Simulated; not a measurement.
Starting structure of a cell relaxation (symmetry kept):

```cif
data_structure
_symmetry_space_group_name_H-M 'Immm'
_symmetry_Int_Tables_number 71
_cell_length_a 2.7626
_cell_length_b 3.9515
_cell_length_c 8.3093
_cell_angle_alpha 90.000
_cell_angle_beta 90.000
_cell_angle_gamma 90.000
_cell_volume 90.71
loop_
_atom_site_label
_atom_site_type_symbol
_atom_site_symmetry_multiplicity
_atom_site_Wyckoff_symbol
_atom_site_fract_x
_atom_site_fract_y
_atom_site_fract_z
_atom_site_occupancy
Mo1 Mo 2 a 0.00000 0.00000 0.00000 1
Pt1 Pt 4 i 0.00000 0.00000 0.66325 1
```

Method: DFT r2SCAN, scalar-relativistic, plane waves, PAW.

Cutoff 500 eV; k points 18×18×18 on the computed 3-atom cell (Γ-centred); Gaussian smearing, width 0.10 eV; no spin polarisation.

Task: What does it relax to?

Result: The volume goes down by 0.01 Å³/atom to 15.11 Å³/atom, and the energy changes by under 0.1 meV/atom. Final structure:
```yaml
crystal:
  lattice:
    - [-1.37916, 1.97772, 4.15367]
    - [1.37916, -1.97772, 4.15367]
    - [1.37916, 1.97772, -4.15367]
  atoms:
    - { symbol: Mo, position: [0.00000, 0.00000, 0.00000] }
    - { symbol: Pt, position: [0.66331, 0.66331, 0.00000] }
    - { symbol: Pt, position: [0.33669, 0.33669, 0.00000] }
```

Spin–orbit coupling is left out, which can shift energies with elements as heavy as these.

A run of the r2SCAN cell relaxation behind this (3 atoms in its input) needed 10 min of wall time on one thread of Arm Neoverse V1, with a peak memory of 1.3 GiB. Launch command: `dft run input.yaml --threads 1 --pin off --max-ram 2560MiB --backend cpu --events-out ev --progress --plain --runs-dir out`. The host was shared with other jobs. The program was a development build.
